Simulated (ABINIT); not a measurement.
Runs of ABINIT 10.8.3 (patched build) on TiS3. It takes space group P2_1/m (No. 11, monoclinic). Conventional cell: a = 4.948 Å, b = 3.379 Å, c = 8.748 Å, α = 90.00°, β = 97.62°, γ = 90.00°. Ti (site symmetry m) is surrounded by 8 S at 2.44 to 2.64 Å. S (site symmetry m) has 1 S at 2.12 Å as nearest neighbours. Around S (site symmetry m) lie 4 Ti at 2.44 to 2.64 Å. S (site symmetry m) has 1 S at 2.12 Å as nearest neighbours. 

```csv
level,potentials or basis,k mesh,gap on the mesh (eV),pressure (GPa),largest force (eV/Å)
LDA,JTH PAW LDA v2.0,4 × 5 × 2,0.20,-5.1,1.28
PBE,JTH PAW PBE v2.0,4 × 5 × 2,0.29,1.5,1.13
LDA,JTH PAW LDA v2.0,5 × 6 × 2,0.20,-5.2,(a)
PBEsol,JTH PAW PBE v2.0,4 × 5 × 2,(b),-2.6,1.19
PBE,JTH PAW PBE v2.0,5 × 6 × 2,0.29,1.4,1.06
```

Alike in all rows: task single point; no spin polarisation; cell as given; cutoff (eV) 544; smearing fermi-dirac 0.05 eV.

Problem. Estimate the missing entries.

Solution. (a) 1.21; (b) 0.22.

Caveats: an odd mesh through Γ misses points on the zone boundary, where band edges often lie; forces of over 1 eV/Å show positions far from the minimum, so gaps and moduli don't describe the material at rest (some runs); this functional lacks dispersion, which binds the layers, so the pressure and a relaxed spacing across them are unreliable (some runs); the PAW data sets were made with another functional, which shifts forces and pressure a little (some runs).

Wall time of the runs with 8 atoms in the input: LDA single point (2 runs), 96 s to 2.1 min each; PBEsol single point, 2 min; PBE single point (2 runs), 1.9 to 2.5 min each. They ran on one thread of Intel Xeon 6975P-C (Granite Rapids). Launch command: `abinit run.abi > log 2>&1`. This isn't a like-for-like benchmark. The hosts were shared, so the times are rough.
